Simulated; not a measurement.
Runs of the program on KMnF3. Symmetry: Pm-3m, No. 221, cubic system. Conventional cell: a = 4.187 Å, b = 4.187 Å, c = 4.187 Å, α = 90.00°, β = 90.00°, γ = 90.00°. K (site symmetry m-3m) is surrounded by 12 F at 2.96 Å. Mn (site symmetry m-3m) has 6 F at 2.09 Å as nearest neighbours. F (site symmetry 4/mmm) is surrounded by 2 Mn at 2.09 Å.

```csv
level,spin,U,fixed moment (μB),hubbard projectors,double counting,gap on the mesh (eV),pressure (GPa),moment (μB)
PBEsol+U,"collinear, random start",Mn d U = 3 eV,-,ortho-atomic (the default),fll (the default),2.38,0.7,5.00
PBE,"collinear, ferromagnetic start",-,-,-,-,1.44,(a),5.00
PBEsol+U,"collinear, ferromagnetic start",Mn d U = 2 eV,1,ortho-atomic (the default),fll (the default),-,-5.1,1.00
PBE+U,"collinear, program default start",Mn d U = 2 eV,-,ortho-atomic (the default),fll (the default),(b),3.8,5.00
PBEsol+U,"collinear, ferromagnetic start",Mn d U = 3 eV,-,ortho-atomic (the default),fll (the default),2.38,0.7,5.00
```

Alike in all rows: task single point; potentials or basis built-in PAW; cell as given; k mesh 5 × 5 × 5; cutoff (eV) 420; smearing gaussian 0.05 eV.

Problem. Estimate the missing entries.

Solution. (a) 3.2; (b) 2.22.

Caveats: a cell with one magnetic atom can't hold antiferromagnetic order, which such compounds often take; the magnetic or orbital state may not be the lowest (some runs); odd divisions of the mesh miss points on the zone boundary, where band edges often lie, so the gap on the mesh can be too wide (some runs); the PAW data sets come from PBE, with cores solved anew for the run's functional, which leaves a small shift of forces and pressure (some runs); the total moment is fixed, so each spin has its own Fermi level (some runs); the thresholds are loose for stress (some runs).

A k mesh can miss the band edges.

Wall time of the runs with 5 atoms in the input: PBE single point, 3.2 s; PBE+U single point, 5.2 s; PBEsol+U single point (3 runs), 5.5 to 92 s each. They ran on 2 threads of Arm Neoverse V1. Launch command: `dft run input.yaml --threads 2 --pin off --max-ram 5632MiB --backend cpu --events-out ev --progress --plain --runs-dir out`. Each time covers all that its run computed. The hosts were shared, and the program was a development build.
